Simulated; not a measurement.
# Te2Pt: LAPW beside PAW

Does the method matter for Te2Pt? The same cell, functional and mesh are run with all-electron LAPW, PAW with frozen cores and datasets made for this crystal.

The COD entry's cell or inner coordinates are ideal or old and differ from later refinements, so a difference from it is no clean test against experiment.

Computed with an electronic-structure code (DFT PBE, scalar-relativistic, unless a step's input says otherwise).

## (1) Starting point

The structure is trigonal, space group P-3m1 (No. 164). Conventional cell: a = 4.018 Å, b = 4.018 Å, c = 5.212 Å, α = 90.00°, β = 90.00°, γ = 120.00°. Te (site symmetry 3m) is surrounded by 3 Pt at 2.66 Å. Pt (site symmetry -3m) is surrounded by 6 Te at 2.66 Å.

Structure file:

```cif
data_structure
_symmetry_space_group_name_H-M 'P 1'
_symmetry_Int_Tables_number 1
_cell_length_a 4.0180
_cell_length_b 4.0180
_cell_length_c 5.2120
_cell_angle_alpha 90.000
_cell_angle_beta 90.000
_cell_angle_gamma 120.000
_cell_volume 72.87
loop_
_atom_site_label
_atom_site_type_symbol
_atom_site_fract_x
_atom_site_fract_y
_atom_site_fract_z
_atom_site_occupancy
Te1 Te 0.33333 0.66667 0.25000 1
Te2 Te 0.66667 0.33333 0.75000 1
Pt1 Pt 0.00000 0.00000 0.00000 1
```

The cell comes from a crystallographic database entry that wasn't checked; take it as a given geometry, which may be far from equilibrium.

Atoms are numbered in the order of the input: Te1, Te2, Pt3.

## (2) All-electron LAPW

Contents of input.yaml:

```yaml
crystal:
  lattice:
    - [4.0179999686, 0.0, 0.0]
    - [-2.0089999843, 3.4796900453, 0.0]
    - [0.0, 0.0, 5.212]
  atoms:
    - { symbol: Te, position: [0.3333333333, 0.6666666667, 0.25] }
    - { symbol: Te, position: [0.6666666667, 0.3333333333, 0.75] }
    - { symbol: Pt, position: [0.0, 0.0, 0.0] }
kpoints:
  mp_grid: { grid: [12, 12, 8] }
  band_path:
    path:
      - [0.0, 0.0, 0.0]
      - [0.5, 0.0, 0.0]
      - [0.3333333333, 0.3333333333, 0.0]
      - [0.0, 0.0, 0.0]
      - [0.0, 0.0, 0.5]
      - [0.5, 0.0, 0.5]
      - [0.3333333333, 0.3333333333, 0.5]
      - [0.0, 0.0, 0.5]
      - [0.5, 0.0, 0.5]
    npoints: 8
scf:
  occupations: { method: fermi_dirac, width: 0.05 }
hamiltonian:
  xc: pbe
  pseudopotentials: { kind: all_electron, lapw: { basis_error: 0.001 } }
output:
  forces: true
  stress: true
  eigenvalues: true
  populations: true
  dos: { projected: true, de: 0.2, e_range: [-14, 8] }
```

Log:

```text
Te: projections on atomic orbitals take those of the free atom 1s2 2s2 2p6 3s2 3p6 3d10 4s2 4p6 4d10 5s2 5p4, of charge +0.00 (hamiltonian.pseudopotentials.projection_atoms)
Pt: projections on atomic orbitals take those of the free atom 1s2 2s2 2p6 3s2 3p6 3d10 4s2 4p6 4d10 4f14 5s2 5p6 5d9 6s1, of charge +0.00 (hamiltonian.pseudopotentials.projection_atoms)
LAPW: plane waves up to 8.747 Å⁻¹, error target 1.0e-3 eV per atom; small_component_spin mean_spin; Te in spheres of 1.318 Å, 24 of its electrons in bands, Dirac shells []; Pt in spheres of 1.343 Å, 42 of its electrons in bands, Dirac shells []
Engine: dft
Pseudopotentials: kind: all_electron
Pseudopotential: Te, LAPW, valence charge 24, Koelling and Harmon's equation, gaussian nucleus
Pseudopotential: Pt, LAPW, valence charge 42, Koelling and Harmon's equation, gaussian nucleus
Functional definition: PBE
  parameter kappa = 0.804
  parameter beta = 0.06672455060314922
  exchange = pbe_x(kappa = kappa, mu = beta*pi^2/3)
  correlation = pbe_c(beta = beta)
Crystal: 3 atoms, lattice volume = 72.871 Å³
Basis set: ecut = 291.48456157389325 eV, 855 PW (Γ), exchange–correlation at level 2
Bands: 54, of which v1, the nominal top of the filled ones, is band 45 counted from 1 (44 counted from 0)
Symmetry: 12 space group operations
Space group: P-3m1 (ITA 164), of the structure as read, at distance tolerance 4.2e-5 Å
k-points: 131 of 1152
Non-local potential: Te, projectors of the file, none
Non-local potential: Pt, projectors of the file, none
Initial density: superposition of atomic densities (chi_scale 0.1, normalization cell, long waves kept (reshape's long-wave potential 0.01 eV rms))
Initial wavefunctions: plane waves of lowest kinetic energy (no species holds an atomic orbital)
Functional: x = pbe(κ = 0.804, μ = 0.2195149727645171), c = pbe(β = 0.06672455060314922)
iter 1 solved again at ethr=3.99e-4 eV; its pass at ethr=1.00e-1 eV (dr2=3.59e-1 eV) is discarded
SCF iter   1: F=—  HF=-870727.447817 eV  |F-HF|=—  |Δ(HF+E_count)|=         —  Δρ=2.50e-2  dr2=3.61e-1  ethr=3.99e-4  ⟨swp⟩=2.6  Hψ=45668  notcnv=0
preconditioner: auto → LDOS  [metal: Δε(μ)=0.054 eV  Ē_g=11.256 eV  σ=0.050 eV  W_gap=0.26  n_scr=22 (ndim 8)  ℏωp=20.4 eV  f_vac=0.083  D(μ)=1.05/eV (n_scr^D=2)  β→1.0]
SCF iter   2: F=—  HF=-870727.270191 eV  |F-HF|=—  |Δ(HF+E_count)|=   1.78e-1  Δρ=8.03e-3  dr2=5.70e-2  ethr=3.99e-4  ⟨swp⟩=2.7  Hψ=21367  notcnv=0
iter 3 solved again at ethr=3.20e-6 eV; its pass at ethr=6.34e-5 eV (dr2=2.88e-3 eV) is discarded
SCF iter   3: F=—  HF=-870727.117192 eV  |F-HF|=—  |Δ(HF+E_count)|=   1.53e-1  Δρ=2.25e-3  dr2=2.87e-3  ethr=3.20e-6  ⟨swp⟩=2.0  Hψ=36426  notcnv=0
SCF iter   4: F=—  HF=-870727.101687 eV  |F-HF|=—  |Δ(HF+E_count)|=         —  Δρ=7.15e-4  dr2=3.54e-4  ethr=3.19e-6  ⟨swp⟩=2.8  Hψ=20140  notcnv=0
the basis was enlarged: its passes take 729.9 KiB over the memory plan, 1 of 1 planned eigensolver slots
SCF iter   5: F=—  HF=-870727.101576 eV  |F-HF|=—  |Δ(HF+E_count)|=   1.10e-4  Δρ=1.80e-4  dr2=1.79e-5  ethr=3.93e-7  ⟨swp⟩=2.0  Hψ=19971  notcnv=0
SCF iter   6: F=—  HF=-870727.101596 eV  |F-HF|=—  |Δ(HF+E_count)|=   1.96e-5  Δρ=3.39e-5  dr2=1.50e-6  ethr=1.99e-8  ⟨swp⟩=3.0  Hψ=20942  notcnv=0
SCF iter   7: F=-870727.101595 eV  HF=-870727.101595 eV  |F-HF|=5.26e-8  |Δ(HF+E_count)|=   1.31e-6  Δρ=1.21e-5  dr2=8.38e-8  ethr=1.67e-9  ⟨swp⟩=2.8  Hψ=20132  notcnv=0
SCF 1 converged in 7 iterations: F = -870727.101595 eV  dr2 = 8.38e-8
NSCF: frozen V_eff on 65 k-points
SCF converged after 7 iterations
Free energy (F): -870727.101595 eV
Harris-Foulkes:  -870727.101595 eV  (|F-HF|=5.26e-8)
Internal energy: -870727.092136 eV  (E = F + TS)
E sigma→0 (E₀):  -870727.096866 eV
Entropy (-TS):   -0.009458 eV (-3.153 meV/atom)
Fermi energy:    17.042304 eV
--- Per-component energies (eV) ---
  E_band       = -5818.885595
  E_kinetic    = 959410.175651
  E_xc         = -19279.132778
  E_electrostatic = -1810858.135009  (all electrons and nuclei)
  E_smearing   = -0.009458  (= −TS)
  E_closure    = 0.000000  (closes the sum)
  E_atoms      = -870713.689406  (free atoms, spherical and without spin; not in F)
  Σ components = -870727.101595   (vs F -870727.101595, Δ=0.00e0)
  Basis errors (estimates in eV, not in F): energy 4.3e-4 per atom: plane waves 3.8e-4 (2.1e-4 summed), levels above the bands 9.1e-71, relativity 3.3e-8, radial functions 4.5e-5, core shells 2.8e-7; eigenvalues (radial functions only) 1.3e-6; not estimated: angular momenta, meshes, grids; target (lapw.basis_error) 1.0e-3; muffin-tin radii Te 1.318 Å, Pt 1.343 Å
--- Forces (eV/Å), atoms counted from 1 ---
  atom   1  Te     0.00000000    -0.00000000     0.93438327
  atom   2  Te    -0.00000000     0.00000000    -0.93438327
  atom   3  Pt     0.00000000     0.00000000     0.00000000
  max |Σ_I F_I| component: 2.22e-16 eV/Å
--- Stress (GPa, compression-positive) ---
        8.322774      -0.000000       0.000000
       -0.000000       8.322774       0.000000
        0.000000      -0.000000       6.874244
  P = ⅓ Tr σ = 7.8399 GPa (78.399 kbar)
--- Band table (eV; the first three rows and the last of 131) ---
  k-point 0: bands = ["-287.1491", "-287.1491", "-287.0724", "-287.0724", "-287.0593", "-143.2399", "-143.2399", "-93.2810", "-93.2807", "-93.2806", "-93.2806", "-93.2805", "-93.2805", "-82.3242", "-50.8809", "-50.8665", "-50.8665", "-50.8468", "-50.8154", "-50.8154", "-50.7680", "-36.6019", "-36.6019", "-36.4817", "-20.6307", "-20.6307", "-20.6171", "-20.6171", "-20.6166", "-20.6166", "-20.6153", "-20.6116", "-20.6041", "-20.6041", "2.7427", "6.2622", "10.1292", "10.9394", "10.9394", "13.0014", "13.0014", "14.2610", "16.4194", "16.4194", "18.1636", "18.1636", "18.3586", "19.7246", "21.3574", "22.8685", "22.8685", "26.2939", "26.6189", "26.6189"]
  k-point 1: bands = ["-287.1491", "-287.1491", "-287.0724", "-287.0724", "-287.0593", "-143.2399", "-143.2399", "-93.2810", "-93.2807", "-93.2806", "-93.2806", "-93.2805", "-93.2805", "-82.3242", "-50.8809", "-50.8665", "-50.8665", "-50.8468", "-50.8154", "-50.8154", "-50.7680", "-36.6019", "-36.6019", "-36.4817", "-20.6302", "-20.6302", "-20.6179", "-20.6179", "-20.6162", "-20.6162", "-20.6152", "-20.6117", "-20.6043", "-20.6043", "2.8104", "6.0144", "10.4408", "10.9503", "10.9503", "12.9961", "12.9961", "14.2832", "16.3125", "16.3125", "17.9630", "18.3252", "18.3252", "19.8233", "21.6519", "22.7660", "22.7660", "26.1107", "26.1107", "26.2815"]
  k-point 2: bands = ["-287.1491", "-287.1491", "-287.0724", "-287.0724", "-287.0593", "-143.2399", "-143.2399", "-93.2809", "-93.2807", "-93.2806", "-93.2806", "-93.2805", "-93.2805", "-82.3242", "-50.8809", "-50.8665", "-50.8665", "-50.8468", "-50.8154", "-50.8154", "-50.7680", "-36.6019", "-36.6019", "-36.4817", "-20.6286", "-20.6286", "-20.6190", "-20.6190", "-20.6161", "-20.6161", "-20.6148", "-20.6121", "-20.6047", "-20.6047", "3.0038", "5.4667", "10.9771", "10.9771", "11.1544", "12.9840", "12.9840", "14.3578", "16.0950", "16.0950", "17.0850", "18.6986", "18.6986", "20.1790", "22.1823", "22.4941", "22.4941", "25.2535", "25.4296", "25.4296"]
  k-point 130: bands = ["-287.1491", "-287.1491", "-287.0724", "-287.0724", "-287.0593", "-143.2399", "-143.2399", "-93.2809", "-93.2809", "-93.2806", "-93.2805", "-93.2805", "-93.2805", "-82.3242", "-50.8809", "-50.8665", "-50.8665", "-50.8468", "-50.8154", "-50.8154", "-50.7680", "-36.6044", "-36.6044", "-36.4814", "-20.6238", "-20.6238", "-20.6213", "-20.6210", "-20.6153", "-20.6151", "-20.6151", "-20.6086", "-20.6053", "-20.6053", "5.1380", "5.1380", "10.7279", "10.7279", "10.7408", "12.7715", "12.7715", "12.9213", "13.2844", "14.1906", "14.1906", "19.4321", "19.4321", "22.8186", "23.7514", "23.7514", "24.0274", "25.2976", "25.8004", "25.8004"]
--- Löwdin populations: 3 sites ---
  site symbol       q [e]
     0     Te     51.9906
     1     Te     51.9906
     2     Pt     77.7527
  spilling = 0.001462 (of n_electrons = 182.000000)
```

Wall time 2.2 min (1 thread, shared host).

In short: pressure 7.84 GPa; no gap; largest force 0.934 eV/Å.

At the corners of the path (eV, zero at the Fermi level):

```csv
point,band 42,band 43,band 44,band 45,band 46,band 47,band 48
Γ,-2.78,-0.62,-0.62,1.12,1.12,1.32,2.68
M,-3.71,-3.59,-3.50,-2.96,0.20,2.55,3.66
K,-3.91,-2.22,-2.05,-2.05,-0.19,-0.19,2.79
Γ,-2.78,-0.62,-0.62,1.12,1.12,1.32,2.68
A,-2.33,-1.43,-1.20,-1.20,2.23,2.23,4.01
L,-3.68,-3.40,-2.72,-0.84,0.58,1.36,4.23
H,-4.12,-3.76,-2.85,-2.85,2.39,2.39,5.78
A,-2.33,-1.43,-1.20,-1.20,2.23,2.23,4.01
L,-3.68,-3.40,-2.72,-0.84,0.58,1.36,4.23
```

States per cell, counted by energy window (eV from the Fermi level, on a grid of 0.20 eV):

```csv
from,to,total,Te 5p,Pt 5d
-10,-9,0.00,0.00,0.00
-9,-8,0.00,0.00,0.00
-8,-7,0.15,0.09,0.03
-7,-6,2.10,1.21,0.61
-6,-5,3.64,1.53,1.88
-5,-4,3.78,1.03,2.49
-4,-3,3.01,0.64,2.15
-3,-2,2.46,1.37,0.95
-2,-1,1.98,1.43,0.41
-1,0,0.76,0.59,0.10
0,1,1.55,0.97,0.40
1,2,2.04,1.44,0.42
2,3,0.55,0.41,0.11
3,4,1.18,0.32,0.04
4,5,1.33,0.26,0.02
```

## (3) PAW with frozen cores

input.yaml, as its differences from that of step 2:

```diff
@@ -27,3 +27,3 @@
   xc: pbe
-  pseudopotentials: { kind: all_electron, lapw: { basis_error: 0.001 } }
+  pseudopotentials: { kind: paw }
 output:
@@ -32,3 +32,5 @@
   eigenvalues: true
+  efg: { contact_densities: true }
   populations: true
+  bader: true
   dos: { projected: true, de: 0.2, e_range: [-14, 8] }
```

Log:

```text
Te, Pt: output.efg is read without spin–orbit coupling, which moves field gradients at and beside such atoms by some per cent and up to a factor of two; PAW files take it under magnetization.noncollinear and magnetization.spin_orbit
[... 1 set-up line as earlier in the session ...]
Pseudopotentials: kind: paw
Pseudopotential: Te, paw, valence charge 16, recommended cutoff 420 eV (normal)
Pseudopotential: Pt, paw, valence charge 18, recommended cutoff 420 eV (normal)
[... 5 set-up lines as earlier in the session ...]
Crystal: 3 atoms, lattice volume = 72.871 Å³
Basis set: ecut = 420 eV, 1409 PW (Γ), exchange–correlation on 54×54×72 points (8 copies of the dense FFT grid, shifted against one another)
Bands: 30, of which v1, the nominal top of the filled ones, is band 25 counted from 1 (24 counted from 0)
[... 2 set-up lines as earlier in the session ...]
k-points: 131 of 1152
Non-local potential: Te, projectors of the file, l = 0: 2, l = 1: 2, l = 2: 2, l = 3: 2
Non-local potential: Pt, projectors of the file, l = 0: 3, l = 1: 2, l = 2: 2, l = 3: 1
PAW form: soft (Blöchl's): semilocal exchange-correlation on the pseudo side does not see the compensation charge
PAW one-centre angular grid: Te, 590 points (default); XC on 64 Gauss nodes
PAW one-centre angular grid: Pt, 590 points (default); XC on 64 Gauss nodes
Initial density: superposition of atomic densities (neutral atoms: chi_scale 0, normalization atom), corrected by the library's trained network
Initial wavefunctions: pseudopotential atomic-orbital guess
[... 1 set-up line as earlier in the session ...]
SCF iter   1: F=—  HF=-26483.975930 eV  |F-HF|=—  |Δ(HF+E_count)|=         —  Δρ=2.50e-3  dr2=5.04e-3  ethr=1.77e-3  ⟨swp⟩=6.5  Hψ=17238  notcnv=0
preconditioner: auto → LDOS  [metal: Δε(μ)=0.025 eV  Ē_g=9.149 eV  σ=0.050 eV  W_gap=0.12  n_scr=22 (ndim 8)  ℏωp=20.4 eV  f_vac=0.016  D(μ)=1.11/eV (n_scr^D=2)  β→1.0]
SCF iter   2: F=—  HF=-26483.977179 eV  |F-HF|=—  |Δ(HF+E_count)|=   1.25e-3  Δρ=1.95e-3  dr2=4.53e-3  ethr=1.01e-5  ⟨swp⟩=2.0  Hψ=8756  notcnv=0  defer=22
SCF iter   3: F=—  HF=-26483.975703 eV  |F-HF|=—  |Δ(HF+E_count)|=   1.48e-3  Δρ=2.99e-4  dr2=6.81e-5  ethr=9.07e-6  ⟨swp⟩=2.0  Hψ=6927  notcnv=0  defer=22
SCF iter   4: F=—  HF=-26483.975699 eV  |F-HF|=—  |Δ(HF+E_count)|=   4.06e-6  Δρ=6.04e-5  dr2=1.52e-6  ethr=1.36e-7  ⟨swp⟩=2.0  Hψ=6661  notcnv=0  defer=22
iter 5 did not close the SCF: its close was put off for the readings that it lacked (scf_convergence_deferred on its scf_iter line)
SCF iter   5: F=-26483.975702 eV  HF=-26483.975702 eV  |F-HF|=7.62e-8  |Δ(HF+E_count)|=   3.70e-6  Δρ=1.11e-5  dr2=6.43e-8  ethr=3.03e-9  ⟨swp⟩=2.0  Hψ=5378  notcnv=0  defer=22
SCF iter   6: F=-26483.975702 eV  HF=-26483.975702 eV  |F-HF|=2.28e-9  |Δ(HF+E_count)|=   1.03e-7  Δρ=2.32e-6  dr2=3.00e-9  ethr=1.29e-10  ⟨swp⟩=4.5  Hψ=16486  notcnv=0
SCF 1 converged in 6 iterations: F = -26483.975702 eV  dr2 = 3.00e-9
NSCF: frozen V_eff on 65 k-points
SCF converged after 6 iterations
Free energy (F): -26483.975702 eV
Harris-Foulkes:  -26483.975702 eV  (|F-HF|=2.28e-9)
Internal energy: -26483.966236 eV  (E = F + TS)
E sigma→0 (E₀):  -26483.970969 eV
Entropy (-TS):   -0.009466 eV (-3.155 meV/atom)
Fermi energy:    14.037248 eV
--- Per-component energies (eV) ---
  E_band       = -694.036431
  E_kinetic    = 1003.793987
  E_local      = -4557.022079  (includes V_loc(G=0)·N_el)
  E_nonlocal   = -421.460124
  E_hartree    = 2422.449450
  E_xc         = -512.872359
  E_vxc        = -514.555752  (∫ρ·V_xc dr)
  E_paw        = -18779.437025  (= ΣΔE_a)
  E_vpaw       = -1049.693654  (= ΣTr[D̂ρ^β])
  E_aug_tail   = -0.000136  (compensation charges beyond the density's cutoff)
  E_ewald      = -5639.417950
  E_smearing   = -0.009466  (= −TS)
  E_closure    = -0.000000  (closes the sum)
  Σ components = -26483.975702   (vs F -26483.975702, Δ=0.00e0)
--- Forces (eV/Å), atoms counted from 1 ---
  atom   1  Te     0.00000000    -0.00000000     0.93614520
  atom   2  Te    -0.00000000     0.00000000    -0.93614520
  atom   3  Pt    -0.00000000    -0.00000000     0.00000000
  max |Σ_I F_I| component: 1.11e-16 eV/Å
--- Stress (GPa, compression-positive) ---
        8.317204      -0.000000       0.000000
       -0.000000       8.317204       0.000000
       -0.000000      -0.000000       6.872302
  P = ⅓ Tr σ = 7.8356 GPa (78.356 kbar)
--- PAW observables at the nuclei: V_zz in 10²¹ V/m², potentials from the cell's mean, atoms counted from 1 ---
  atom   1  Te V_zz =    -2.214893   η = 0.0000   by run symmetry: allowed
            electrostatic potential = -8653.040076 V   contact ρ = 1468753.098591 e/Å³
  atom   2  Te V_zz =    -2.214893   η = 0.0000   by run symmetry: allowed
            electrostatic potential = -8653.040076 V   contact ρ = 1468753.098591 e/Å³
  atom   3  Pt V_zz =    +7.226310   η = 0.0000   by run symmetry: allowed
            electrostatic potential = -16116.552990 V   contact ρ = 12084554.488585 e/Å³
--- Band table (eV; the first three rows and the last of 131) ---
  k-point 0: bands = ["-85.3263", "-39.6109", "-39.6109", "-39.4837", "-23.6333", "-23.6333", "-23.6197", "-23.6197", "-23.6191", "-23.6191", "-23.6183", "-23.6146", "-23.6068", "-23.6068", "-0.2625", "3.2572", "7.1247", "7.9333", "7.9333", "9.9970", "9.9970", "11.2582", "13.4158", "13.4158", "15.1576", "15.1576", "15.3538", "16.7221", "18.3532", "19.8659"]
  k-point 1: bands = ["-85.3263", "-39.6109", "-39.6109", "-39.4837", "-23.6327", "-23.6327", "-23.6205", "-23.6205", "-23.6187", "-23.6187", "-23.6182", "-23.6147", "-23.6070", "-23.6070", "-0.1949", "3.0094", "7.4365", "7.9443", "7.9443", "9.9917", "9.9917", "11.2803", "13.3088", "13.3088", "14.9584", "15.3192", "15.3192", "16.8207", "18.6476", "19.7633"]
  k-point 2: bands = ["-85.3263", "-39.6109", "-39.6109", "-39.4837", "-23.6311", "-23.6311", "-23.6217", "-23.6217", "-23.6187", "-23.6187", "-23.6177", "-23.6151", "-23.6075", "-23.6075", "-0.0015", "2.4617", "7.9711", "7.9711", "8.1503", "9.9796", "9.9796", "11.3546", "13.0912", "13.0912", "14.0808", "15.6925", "15.6925", "17.1764", "19.1777", "19.4914"]
  k-point 130: bands = ["-85.3263", "-39.6134", "-39.6134", "-39.4834", "-23.6265", "-23.6265", "-23.6238", "-23.6235", "-23.6180", "-23.6177", "-23.6177", "-23.6113", "-23.6082", "-23.6082", "2.1326", "2.1326", "7.7230", "7.7230", "7.7373", "9.7656", "9.7656", "9.9172", "10.2816", "11.1858", "11.1858", "16.4259", "16.4259", "19.8140", "20.7485", "20.7485"]
--- Löwdin populations: 3 sites ---
  site symbol       q [e]
     0     Te     15.9731
     1     Te     15.9731
     2     Pt     17.7839
  spilling = 0.005398 (of n_electrons = 50.000000)
--- Bader charges: 3 sites ---
  site symbol  charge [e]  shift [e]
     0     Te      0.2602     0.0006
     1     Te      0.2602     0.0006
     2     Pt     -0.5204     0.0012
  estimated error of the sums over rays = 2.8e-4 e
```

Wall time 40 s (1 thread, shared host).

In short: pressure 7.84 GPa; no gap; largest force 0.936 eV/Å; Vzz Te1 -2.21 (η = 0.00), Pt3 7.23 (η = 0.00) (10²¹ V/m²).

```csv
atom,Bader charge (e),basin volume (Å³)
Te1,+0.26,26.04
Pt3,-0.52,20.79
```

(Part 1 of 2 ends here.)
